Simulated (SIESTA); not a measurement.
# Nd2O3 in SIESTA: the effect of functional

Nd2O3:

```
Nd O
1.0
     3.84716    0.00000    0.00000
    -1.92358    3.33174    0.00000
     0.00000    0.00000    6.02042
Nd O
2 3
Direct
  0.33333 0.66667 0.24786
  0.66667 0.33333 0.75214
  0.00000 0.00000 0.00000
  0.33333 0.66667 0.64516
  0.66667 0.33333 0.35484
```

The cell is a database's computed one.

Alike in all runs:

```yaml
Program: SIESTA 5.4.2
Task: band structure
Basis: DZP (energy shift 0.003 Ry; two zetas on semicore shells)
Grid_cutoff: 800 Ry
Energy_shift: 0.003 Ry
k_mesh: 8 × 8 × 5
Occupations: fermi-dirac, width 0.05 eV
Spin: collinear spin, ferromagnetic start
Starting_moments: "[3.0, 3.0, 0.0, 0.0, 0.0] μB"
```

| functional | potentials or basis | gap on the mesh (eV) | pressure (GPa) | largest force (eV/Å) |
| --- | --- | --- | --- | --- |
| AM05 | PseudoDojo 0.4 standard with PseudoDojo 3+ lanthanides (4f in the core) (PBEsol and PBE files) | 3.85 | 0.4 | 0.15 |
| BLYP | PseudoDojo 0.4 standard with PseudoDojo 3+ lanthanides (4f in the core) (PBE files) | ? | ? | ? |
| vdW-DF-cx | PseudoDojo 0.4 standard with PseudoDojo 3+ lanthanides (4f in the core) (PBE files) | 3.83 | 0.6 | 0.27 |

Task: What does the run with functional BLYP give?

Result: gap on the mesh 3.97 eV; pressure 9.9 GPa; largest force 0.40 eV/Å.

Caveats: the magnetic or orbital state may not be the lowest; the potentials were made for another functional, which shifts forces and pressure; spin-orbit coupling is left out, which moves the levels of the heavy elements; the mesh misses the band edges, which the band path finds closer together; the 4f electrons are frozen in the core as for a trivalent ion, so they carry no moment and show no levels; the basis of atomic orbitals isn't converged, which shifts pressures, moduli and gaps.

Wall-clock times with 5 atoms in the input: BLYP band structure, 4.2 min; AM05 band structure, 4.3 min; vdW-DF-cx band structure, 5.1 min. They ran on one thread of Arm Neoverse V2. Launch command of the longest: `siesta Nd2O3.fdf > Nd2O3.out 2>&1`. This isn't a like-for-like benchmark. The hosts were shared with other jobs.
